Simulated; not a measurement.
**BaAlSiH (P3m1) under pressure**

```
CELL_PARAMETERS angstrom
4.29928 0.00000 0.00000
-2.14964 3.72328 0.00000
0.00000 0.00000 5.07412
ATOMIC_POSITIONS crystal
Ba 0.00000 0.00000 0.00477
Al 0.66667 0.33333 0.46897
Si 0.33333 0.66667 0.54448
H 0.66667 0.33333 0.12468
```

This is the zero-pressure cell under PBEsol. Cell and atoms are relaxed by PAW (default files of the program, cutoff 420 eV, stress met within about 0.05 GPa) at each pressure, in this structure whether or not another phase would take over; P is the pressure reached, less that of this cell. Levels come from PBEsol, all-electron LAPW, scalar-relativistic; k mesh 6×6×4, fixed occupations, basis error target 0.5 meV/atom. Conduction levels are in eV over the valence top (at A), at fixed fractional wave vectors («min» is a refined band extremum of the unstrained crystal off the named points).

| P (GPa) | V/V₀ | c/a | min (oblique) | M ⊥ z | L (oblique) |
| --- | --- | --- | --- | --- | --- |
| -1.97 | 1.0429 | 1.1973 | 0.660 | 0.722 | 1.577 |
| 0.00 | 1.0000 | 1.1802 | 0.623 | 0.707 | 1.586 |
| 2.00 | 0.9625 | 1.1585 | 0.583 | 0.695 | 1.582 |
| 4.00 | 0.9309 | 1.1399 | 0.552 | 0.690 | 1.586 |
| 7.01 | ? | ? | ? | ? | ? |
| 9.98 | 0.8558 | 1.0840 | 0.497 | 0.710 | 1.633 |
| 14.98 | 0.8048 | 1.0295 | 0.525 | 0.799 | 1.758 |

Question: Fit the third-order Birch-Murnaghan equation to the rows shown.

Answer: With f = [(V₀/V)^(2/3) − 1]/2, the normalised pressure F = P/[3f(1 + 2f)^(5/2)] is 51.1 GPa at f = -0.0138, 48.4 GPa at f = 0.0129, 48.4 GPa at f = 0.0244, 46.9 GPa at f = 0.0547, 44.6 GPa at f = 0.0779. The line F = B₀[1 + (3/2)(B′ − 4)f] gives B₀ = 49.9 GPa and B′ = 3.1.

Question: What are the volume deformation potentials and pressure coefficients of these levels at zero pressure?

Answer: 

```
        level  dE/dlnV (eV)  dE/dP = −(dE/dlnV)/B₀ (meV/GPa)  mean slope up to 2.0 GPa (meV/GPa)
min (oblique)          0.99                            -19.8                               -20.1
        M ⊥ z          0.35                             -7.1                                -5.8
  L (oblique)         -0.04                              0.7                                -2.0
```

dE/dlnV is the slope of a cubic fit in ln V at V₀. The last column is read from two rows and shows how the slope bends with pressure. A level that another band crosses inside the range is left out of the tables.

Question: What belongs in the row at 7.01 GPa?

Answer: The fits give V/V₀ = 0.8895 and min (oblique) = 0.513 eV. Computed: V/V₀ = 0.8906, c/a = 1.1131, min (oblique) = 0.518, M ⊥ z = 0.693, L (oblique) = 1.603.

Limits of these numbers: the structure is a database entry and needn't be the stable phase; no other phase was computed; many crystals of this kind change structure within this range, and rows or crossings beyond such a change describe a metastable lattice; no spin-orbit coupling on heavy atoms; the frozen-core PAW files of the relaxations were fitted under PBE, their cores solved anew for this functional; semilocal gaps are low, and the spacing of valleys can be off by tenths of an eV; levels are read at fixed fractional k, so an edge that moves off these points is missed.

Cost: 14 timed runs behind this (inputs of 4 atoms) needed 18 to 72 s of wall time each (median 44 s), on one thread of Arm Neoverse V1. Launch command: `dft run input.yaml --threads 1 --pin off --max-ram 3072MiB --backend cpu --events-out ev --progress --plain --runs-dir out`. The hosts were shared with other jobs. The program was a development build.
